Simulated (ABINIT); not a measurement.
Crystal: IrPt.

```
Pt Ir
1.0
     1.39242    0.80392    4.49970
    -1.39242    0.80392    4.49970
     0.00000   -1.60783    4.49970
Pt Ir
1 1
Direct
  0.50000 0.50000 0.50000
  0.00000 0.00000 0.00000
```

The cell comes from a database or a generator and needn't be the stable form of this composition.

- Program: ABINIT 10.8.3 (patched build)
- Task: relaxation of cell and atoms
- Functional: LDA
- Potentials or basis: JTH PAW LDA v2.0
- Cutoff: 435 eV
- k mesh: 11 × 11 × 11
- Occupations: fermi-dirac, width 0.05 eV
- Spin: no spin polarisation

At the start: pressure -16.8 GPa; volume 15.11 Å³/atom.

Where does the relaxation end?

Over 5 steps the energy falls by 44.9 meV/atom and the volume is 14.31 Å³/atom (-5.3 %); space group R-3m (No. 166, to 0.05 Å).

The path:
| step | energy change (eV) | largest force (eV/Å) | pressure (GPa) | volume (Å³) |
| --- | --- | --- | --- | --- |
| 1 | 0.0000 | 0.0000 | -16.84 | 30.22 |
| 2 | -0.0893 | 0.0000 | -0.93 | 28.69 |
| 3 | -0.0897 | 0.0000 | 0.12 | 28.61 |
| 4 | -0.0898 | 0.0000 | 0.16 | 28.60 |
| 5 | -0.0898 | 0.0000 | 0.00 | 28.61 |

Final structure:
```
Pt Ir
1.0
     1.36476    0.78794    4.43497
    -1.36476    0.78794    4.43497
     0.00000   -1.57589    4.43497
Pt Ir
1 1
Direct
  0.50000 0.50000 0.50000
  0.00000 0.00000 0.00000
```

The LDA cell relaxation behind this (2 atoms in its input) took 12 min (wall time) on one thread of Arm Neoverse V2. The command was `abinit run.abi > log 2>&1`. The host was shared with other jobs, which can slow a run.
